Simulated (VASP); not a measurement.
# Ti2C (R-3m) in VASP: a series of runs

One crystal, Ti2C, is run at these levels: LDA; tasks: single point.

All numbers are computed with VASP 6.6.1; they aren't measurements. Logs are shortened: lines on timing, memory, paths and dates and some standing lists are left out, and cuts for length are marked.

## (1) Starting point

The structure is trigonal, space group R-3m (No. 166). The conventional cell has a = 3.081 Å, b = 3.081 Å, c = 14.441 Å, α = 90.00°, β = 90.00°, γ = 120.00°. Around Ti (site symmetry 3m) lie 3 C at 2.11 Å. C (site symmetry -3m) has 6 Ti at 2.11 Å as nearest neighbours.

The cell comes from a database or a generator and needn't be the stable form of this composition.

## (2) Single point, LDA

Contents of INCAR:

```
PREC = Accurate
ENCUT = 460
EDIFF = 1E-6
ISMEAR = -1
SIGMA = 0.1
LREAL = False
LASPH = True
NELM = 100
ALGO = Normal
ISIF = 2
LWAVE = False
LCHARG = False
NBANDS = 21
ADDGRID = False
```

Contents of KPOINTS:

```
regular mesh
0
Gamma
  9 9 9
```

Contents of POSCAR:

```
Ti2C
1.0
    1.5406981810      0.8895225095      4.8137698526
   -1.5406981810      0.8895225095      4.8137698526
    0.0000000000     -1.7790450191      4.8137698526
Ti C
2 1
Direct
    0.7545021700      0.7545021700      0.7545021700
    0.2454978300      0.2454978300      0.2454978300
    0.5000000000      0.5000000000      0.5000000000
```

Potentials or basis: VASP PAW LDA potentials, release 64 (Ti_sv, C).

Command:

```sh
> cat potpaw_LDA.64/Ti_sv/POTCAR potpaw_LDA.64/C/POTCAR > POTCAR
> mpirun -np 1 vasp_std > vasp.out
```

OUTCAR:

```text
PREC = Accurate
   ENCUT = 460
   EDIFF = 1E-6
   ISMEAR = -1
   LREAL = False
   LASPH = True
   NELM = 100
   ISIF = 2

 Found     85 irreducible k-points:

 Following reciprocal coordinates:
            Coordinates               Weight
  0.000000  0.000000  0.000000      1.000000
  0.111111  0.000000 -0.000000      6.000000
  0.222222  0.000000 -0.000000      6.000000
  0.333333  0.000000 -0.000000      6.000000
  0.444444  0.000000 -0.000000      6.000000
  0.111111  0.111111 -0.000000      6.000000
   k-points           NKPTS =     85   k-points in BZ     NKDIM =     85   number of bands    NBANDS=     21
   number of dos      NEDOS =    301   number of ions     NIONS =      3
   total plane-waves  NPLWV =  46656
   dimension x,y,z NGX =    36 NGY =   36 NGZ =   36
   dimension x,y,z NGXF=    72 NGYF=   72 NGZF=   72
   ions per type =               2   1
   NGX,Y,Z   is equivalent  to a cutoff of  11.66, 11.66, 11.66 a.u.
   NGXF,Y,Z  is equivalent  to a cutoff of  23.32, 23.32, 23.32 a.u.
 SYSTEM =  unknown system
   PREC   = accura    normal or accurate (medium, high low for compatibility)
   ISTART =      0    job   : 0-new  1-cont  2-samecut
   ICHARG =      2    charge: 1-file 2-atom 10-const
   ISPIN  =      1    spin polarized calculation?
   LNONCOLLINEAR =      F non collinear calculations
   LSORBIT =      F    spin-orbit coupling
   LASPH  =      T    aspherical Exc in radial PAW
   ENCUT  =  460.0 eV  33.81 Ry    5.81 a.u.   8.97  8.97  8.97*2*pi/ulx,y,z
   NELM   =    100;   NELMIN=  2; NELMDL= -5     # of ELM steps
   EDIFF  = 0.1E-05   stopping-criterion for ELM
   LREAL  =      F    real-space projection
   EDIFFG = 0.1E-04   stopping-criterion for IOM
   NSW    =      0    number of steps for IOM
   IBRION =     -1    ionic relax: 0-MD 1-quasi-New 2-CG
   NFREE  =      0    steps in history (QN), initial steepest desc. (CG)
   ISIF   =      2    stress and relaxation
   ISYM   =      2    0-nonsym 1-usesym 2-fastsym
   POTIM  = 0.5000    time-step for ionic-motion
   TEBEG  =    0.0;   TEEND  =   0.0 temperature during run
   PSTRESS=    0.0 pullay stress
   NELECT =      28.0000    total number of electrons
   NUPDOWN=      -1.0000    fix difference up-down
   EMIN   =  10.00;   EMAX   =-10.00  energy-range for DOS
   EFERMI =   0.00;   METHOD = LEGACY
   ISMEAR =    -1;   SIGMA  =   0.10  broadening in eV -4-tet -1-fermi 0-gaus
   EFERMI_NEDOS =   21; number of points for ismear=-14 and -15
   IALGO  =     38    algorithm
   IMIX   =      4    mixing-type and parameters
     AMIX     =   0.40;   BMIX     =  1.00
     AMIX_MAG =   1.60;   BMIX_MAG =  1.00
  volume/ion in A,a.u.               =      13.19        89.04
  Fermi-wavevector in a.u.,A,eV,Ry     =   1.458670  2.756487 28.949376  2.127719
  Thomas-Fermi vector in A             =   2.575328
   LORBIT       =      0    0 simple, 1 ext, 2 COOP (PROOUT), +10 PAW based schemes
   GGA     = CA    functional components
   LHFCALC =     F    Hartree Fock is set to
   AEXX    =    0.0000 exact exchange contribution
   IVDW    =     0    specifies the selected vdW correction
   LEPSILON=     F    determine dielectric tensor
   LRPA    =     F    only Hartree local field effects (RPA)
 non-spin polarized calculation
  energy-cutoff  :      460.00
  volume of cell :       39.58
 maximum number of plane-waves:       928
   NGX = 17   NGY = 17   NGZ = 17

 number of electron      27.9999999 magnetization

 Free energy of the ion-electron system (eV)
  ---------------------------------------------------
  ext. energy  EPLUGINS =         0.00000000
  ---------------------------------------------------
  free energy    TOTEN  =       -29.31678656 eV

  energy without entropy =      -29.25385326  energy(sigma->0) =      -29.28531991

 E-fermi :   8.1239     XC(G=0): -12.0981

 val. band max:        8.1069679782   @ k =  -0.4444   0.4444   0.3333
 cond. band min:       8.1325120144   @ k =   0.4444   0.2222   0.1111
 fundamental gap:      0.0255440363
 Fermi energy:         8.1238790222

 k-point     1 :       0.0000    0.0000    0.0000
  band No.  band energies     occupation
      1     -47.8980      2.00000
      2     -47.7917      2.00000
      3     -24.8646      2.00000
      4     -24.3362      2.00000
      5     -24.3362      2.00000
      6     -24.2861      2.00000
[... 13 lines left out ...]
     20      11.1159      0.00000
     21      12.1796      0.00000

 k-point     2 :       0.1111    0.0000   -0.0000
  band No.  band energies     occupation
      1     -47.8896      2.00000
      2     -47.7894      2.00000
      3     -24.8431      2.00000
      4     -24.3786      2.00000
      5     -24.3458      2.00000
      6     -24.2995      2.00000
[... 13 lines left out ...]
     20      11.2059      0.00000
     21      12.3917      0.00000

 k-point     3 :       0.2222    0.0000   -0.0000
  band No.  band energies     occupation
      1     -47.8671      2.00000
      2     -47.7847      2.00000
      3     -24.7851      2.00000
      4     -24.4814      2.00000
      5     -24.4008      2.00000
      6     -24.3700      2.00000
[... 13 lines left out ...]
     20      11.4306      0.00000
     21      12.9475      0.00000

 k-point     4 :       0.3333    0.0000   -0.0000
  band No.  band energies     occupation
      1     -47.8379      2.00000
      2     -47.7828      2.00000
      3     -24.7139      2.00000
      4     -24.5941      2.00000
      5     -24.5034      2.00000
      6     -24.3972      2.00000
[... 13 lines left out ...]
     20      11.4528      0.00000
     21      13.0572      0.00000

 k-point     5 :       0.4444    0.0000   -0.0000
  band No.  band energies     occupation
      1     -47.8123      2.00000
      2     -47.7881      2.00000
      3     -24.6964      2.00000
      4     -24.6495      2.00000
      5     -24.5249      2.00000
      6     -24.4422      2.00000
[... 13 lines left out ...]
     20      11.5218      0.00000
     21      12.0578      0.00000

 k-point     6 :       0.1111    0.1111   -0.0000
  band No.  band energies     occupation
      1     -47.8888      2.00000
      2     -47.7901      2.00000
      3     -24.8394      2.00000
      4     -24.3745      2.00000
      5     -24.3513      2.00000
      6     -24.3158      2.00000
[... 13 lines left out ...]
     20      11.2050      0.00000
     21      12.3963      0.00000

 [... further k-points ...]

------------------------ aborting loop because EDIFF is reached ----------------------------------------

  FORCE on cell =-STRESS in cart. coord.  units (eV):
  Direction    XX          YY          ZZ          XY          YZ          ZX
  --------------------------------------------------------------------------------------
  -------------------------------------------------------------------------------------
  Total       -2.2642214     -2.2642214     -2.0595900      0.0000000      0.0000000      0.0000000
  in kB      -91.6470272    -91.6470272    -83.3643316      0.0000000      0.0000000      0.0000000
  external PRESSURE =     -88.8861287 kB  Pullay stress =       0.0000000 kB

 VOLUME and BASIS-vectors are now :
 -----------------------------------------------------------------------------
  energy-cutoff  :      460.00
  volume of cell :       39.58
      direct lattice vectors                 reciprocal lattice vectors
     1.540698181  0.889522510  4.813769853     0.324528195  0.187366441  0.069245798
    -1.540698181  0.889522510  4.813769853    -0.324528195  0.187366441  0.069245798
     0.000000000 -1.779045019  4.813769853     0.000000000 -0.374732882  0.069245798

 POSITION                                       TOTAL-FORCE (eV/Angst)
 -----------------------------------------------------------------------------------
      0.00000     -0.00000     10.89600        -0.000000     -0.000000      0.317464
      0.00000     -0.00000      3.54531        -0.000000      0.000000     -0.317464
      0.00000     -0.00000      7.22065         0.000000     -0.000000      0.000000
 -----------------------------------------------------------------------------------
    total drift:                               -0.000000      0.000000     -0.000000

  FREE ENERGIE OF THE ION-ELECTRON SYSTEM (eV)
  ---------------------------------------------------
  free  energy   TOTEN  =       -29.3167865575 eV

  energy  without entropy=      -29.2538532642  energy(sigma->0) =      -29.28531991
```

Wall time 76 s (1 thread of Intel Xeon Platinum 8488C (Sapphire Rapids), shared host); peak memory 0.2 GiB.

The run converged, but some of its settings lie outside the range that counts as converged, so its numbers aren't taken as properties of the crystal.

What came out:

* Free energy: -29.3168 eV
* Pressure: -8.9 GPa
* Largest force: 0.317 eV/Å
* Band gap on the k mesh: none (metal or under the smearing width)

Caveat: the cutoff is under 1.25 times the usual one of these potentials, so pressure, stress and relaxed cells hold a basis-set (Pulay) error.

## (3) Single point, LDA

INCAR, as its differences from that of step 2:

```diff
@@ -4,3 +4,3 @@
 ISMEAR = -1
-SIGMA = 0.1
+SIGMA = 0.05
 LREAL = False
```

KPOINTS is that of step 2.

POSCAR is that of step 2.

Potentials or basis: VASP PAW LDA potentials, release 64 (Ti_sv, C).

Command:

```sh
> cat potpaw_LDA.64/Ti_sv/POTCAR potpaw_LDA.64/C/POTCAR > POTCAR
> mpirun -np 1 vasp_std > vasp.out
```

It took 69 s on 1 thread of Intel Xeon Platinum 8488C (Sapphire Rapids), shared host; peak memory 0.2 GiB.

The run converged, but some of its settings lie outside the range that counts as converged, so its numbers aren't taken as properties of the crystal.

Results:

```yaml
Free_energy: -29.2931 eV
Pressure: -9.1 GPa
Largest_force: 0.323 eV/Å
Band_gap_on_the_k_mesh: none (metal or under the smearing width)
```

Caveat: the cutoff is under 1.25 times the usual one of these potentials, so pressure, stress and relaxed cells hold a basis-set (Pulay) error.

## (4) The reference run

An earlier run on the cell as given: functional PBE; potentials or basis VASP PAW PBE potentials, release 64 (Ti_sv, C); cutoff 520 eV; k mesh 10 × 10 × 10; occupations fermi-dirac, width 0.05 eV; no spin polarisation.

- Pressure: 0.7 GPa
- Largest force: 0.043 eV/Å
- Band gap on the k mesh: none (metal or under the smearing width)
